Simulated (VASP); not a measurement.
Set up this calculation in VASP 6.6.1, as the native input.

```
Task                   : band structure
Functional             : PBE
Potentials or basis    : VASP PAW PBE potentials, release 64 (Mg_sv_GW, O_GW)
Cutoff                 : 600 eV
k mesh                 : 6 × 6 × 6
Occupations            : fermi-dirac, width 0.05 eV
Spin                   : no spin polarisation
Further INCAR settings : ALGO = Fast; EDIFF = 1e-06
```

The structure of MgO2 lies in POSCAR:

```
MgO2
1.0
    4.8286124700      0.0000000000      0.0000000000
    0.0000000000      4.8286124700      0.0000000000
    0.0000000000      0.0000000000      4.8286124700
Mg O
4 8
Direct
    0.0000000000      0.0000000000      0.0000000000
    0.5000000000      0.0000000000      0.5000000000
    0.5000000000      0.5000000000      0.0000000000
    0.0000000000      0.5000000000      0.5000000000
    0.5894244400      0.9105755600      0.0894244400
    0.9105755600      0.0894244400      0.5894244400
    0.0894244400      0.5894244400      0.9105755600
    0.4105755600      0.4105755600      0.4105755600
    0.5894244400      0.5894244400      0.5894244400
    0.9105755600      0.4105755600      0.0894244400
    0.0894244400      0.9105755600      0.4105755600
    0.4105755600      0.0894244400      0.9105755600
```

The cell is a database's computed one.

One way to write it, as run:

INCAR

```
PREC = Accurate
ENCUT = 600
EDIFF = 1E-6
ISMEAR = -1
SIGMA = 0.05
LREAL = False
LASPH = True
NELM = 60
ALGO = Fast
ISIF = 2
LWAVE = False
LCHARG = False
GGA = PE
```

KPOINTS

```
regular mesh
0
Gamma
  6 6 6
```

KPOINTS_OPT

```
path GXMGRX,MR
20
line-mode
reciprocal
 0.0000000000  0.0000000000  0.0000000000  G
 0.0000000000  0.5000000000  0.0000000000  X

 0.0000000000  0.5000000000  0.0000000000  X
 0.5000000000  0.5000000000  0.0000000000  M

 0.5000000000  0.5000000000  0.0000000000  M
 0.0000000000  0.0000000000  0.0000000000  G

 0.0000000000  0.0000000000  0.0000000000  G
 0.5000000000  0.5000000000  0.5000000000  R

 0.5000000000  0.5000000000  0.5000000000  R
 0.0000000000  0.5000000000  0.0000000000  X

 0.5000000000  0.5000000000  0.0000000000  M
 0.5000000000  0.5000000000  0.5000000000  R
```

Potentials or basis: VASP PAW PBE potentials, release 64 (Mg_sv_GW, O_GW).

The run is started by

```bash
$ cat potpaw_PBE.64/Mg_sv_GW/POTCAR potpaw_PBE.64/O_GW/POTCAR > POTCAR
$ mpirun -np 1 vasp_std > vasp.out
```

It gave:

```
Pressure                : 5.1 GPa
Largest force           : 0.026 eV/Å
Band gap on the k mesh  : 3.96 eV, indirect (least direct gap 4.08 eV)
Band gap along the path : 3.94 eV, indirect (least direct gap 4.06 eV)
```

It took 15 min on 1 thread of Intel(R) Xeon(R) Platinum 8259CL CPU @ 2.50GHz (Skylake/Cascade Lake), on a shared host, peak memory 0.39 GiB.
